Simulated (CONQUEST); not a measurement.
Si2Mo:

```
Mo Si
1.0
     3.20000    0.00000    0.00000
     0.00000    3.20000    0.00000
     0.00000    0.00000    7.86100
Mo Si
2 4
Direct
  0.00000 0.00000 0.00000
  0.50000 0.50000 0.50000
  0.00000 0.00000 0.66700
  0.50000 0.50000 0.16700
  0.00000 0.00000 0.33300
  0.50000 0.50000 0.83300
```

- Program: CONQUEST 1.3
- Task: single point
- Functional: PBEsol
- Potentials or basis: PseudoDojo NC PBEsol, DZP, grid cutoff 120 Ha
- k mesh: 8 × 8 × 4
- Occupations: fermi-dirac, width 0.05 eV
- Spin: no spin polarisation

On this cell: pressure 0.1 GPa; largest force 0.386 eV/Å; band gap on the k mesh none (metal or under the smearing width).

The same run follows on a disturbed copy (atoms moved at random, drawn with an rms of 0.05 Å):

```
Mo Si
1.0
     3.20000    0.00000    0.00000
     0.00000    3.20000    0.00000
     0.00000    0.00000    7.86100
Mo Si
2 4
Direct
  0.49542 0.51122 0.50644
  0.99542 0.01122 0.00644
  0.02074 0.00426 0.67358
  0.52074 0.50426 0.17358
  0.01266 0.99884 0.33315
  0.51266 0.49884 0.83315
```

**Question.** What changes?

**Answer.** The energy (extrapolated to zero smearing) moves by +20.5 meV/atom; pressure 0.2 GPa; largest force 1.023 eV/Å; band gap on the k mesh none (metal or under the smearing width).

Forces on the atoms (eV/Å):
```
Mo   0.586 -0.256 -0.338
Mo   0.586 -0.256 -0.338
Si  -0.479  0.044 -0.662
Si  -0.479  0.044 -0.662
Si  -0.119  0.223  0.992
Si  -0.119  0.223  0.992
```

Stress tensor (GPa, compression positive):
```
 0.76 -0.27 -0.13
-0.27  0.89  0.09
-0.13  0.09 -1.12
```

Caveats: the box holds several primitive cells, so bands are folded and the points are those of the box's own zone; the basis of atomic orbitals isn't converged, which shifts pressures, moduli and gaps.

Of two timed runs behind this (PBEsol single point), the shorter took 2.1 min of wall time and the longer 2.4 min, on one thread of Intel Xeon Platinum 8488C (Sapphire Rapids). Launch command: `OMP_NUM_THREADS=1 Conquest`. The hosts were shared, so the times are rough.
